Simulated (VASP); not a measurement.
The system is Al2O3.

```
CELL_PARAMETERS angstrom
2.39880 1.38495 4.46271
-2.39880 1.38495 4.46271
0.00000 -2.76990 4.46271
ATOMIC_POSITIONS crystal
Al 0.69320 0.69320 0.69320
Al 0.30680 0.30680 0.30680
Al 0.50000 0.50000 0.50000
Al 0.00000 0.00000 0.00000
O 0.10797 0.39604 0.72036
O 0.27964 0.89203 0.60396
O 0.60396 0.27964 0.89203
O 0.39604 0.72036 0.10797
O 0.72036 0.10797 0.39604
O 0.89203 0.60396 0.27964
```

Measurements of this composition are mostly on another form, of space group No. 167.

Base run:

* Program: VASP 6.6.1
* Functional: SCAN
* Potentials or basis: VASP PAW PBE potentials, release 64 (Al, O)
* Cutoff: 520 eV
* k mesh: 5 × 5 × 5
* Occupations: fermi-dirac, width 0.05 eV
* Spin: no spin polarisation

Its results: band gap on the k mesh 6.89 eV, indirect (least direct gap 6.90 eV).

Q: After a change of settings the same cell gave: band gap on the k mesh 6.11 eV, indirect (least direct gap 6.13 eV). Which change was it?
A. functional from SCAN to PW91
B. functional from SCAN to BLYP
C. functional from SCAN to r2SCAN

A: A.

SCAN gives the wider gap, since meta-GGAs in the generalised Kohn-Sham scheme recover part of the derivative discontinuity.

Runs at the PBE level aren't shown here.

Timing: 10 timed runs behind this (inputs of 10 atoms) took 2.9 to 14 min of wall time each (median 4.7 min), on one MPI rank of Intel Xeon Platinum 8375C (Ice Lake). Of these: PW91 band structure, 4.8 min; BLYP band structure, 4.9 min; SCAN band structure, 11 min; r2SCAN band structure, 14 min. This isn't a like-for-like benchmark. The hosts were shared with other jobs.
